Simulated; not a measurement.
## TaRu: the effect of functional

TaRu:

```
Ta Ru
1.0
     3.01174    0.00000    0.00000
     0.00000    3.01174    0.00000
     0.00000    0.00000    3.34320
Ta Ru
1 1
Direct
  0.50000 0.50000 0.50000
  0.00000 0.00000 0.00000
```

The cell isn't the ideal one: volume scaled by 0.96.

Alike in all runs:

```yaml
Program: an electronic-structure code
Task: single point
Potentials_or_basis: all-electron LAPW, scalar-relativistic
Basis_error_allowed: 0.001 eV/atom
k_mesh: 9 × 9 × 8
Occupations: fermi-dirac, width 0.05 eV
Spin: no spin polarisation
```

```csv
functional,cutoff,pressure (GPa)
LDA,283 eV (chosen from the basis error),?
PBEsol,283 eV (chosen from the basis error),6.2
r2SCAN,284 eV (chosen from the basis error),10.7
```

**Question.** What does the run with functional LDA give?

**Answer.** Pressure 0.4 GPa.

Runs at the PBE level aren't shown here.

Wall time of the runs with 2 atoms in the input: LDA single point, 35 s; PBEsol single point, 38 s; r2SCAN single point, 40 s. They ran on one thread of AMD EPYC 7R43 (Zen 3). Each time covers all that its run computed. The hosts were shared, and the program was a development build.
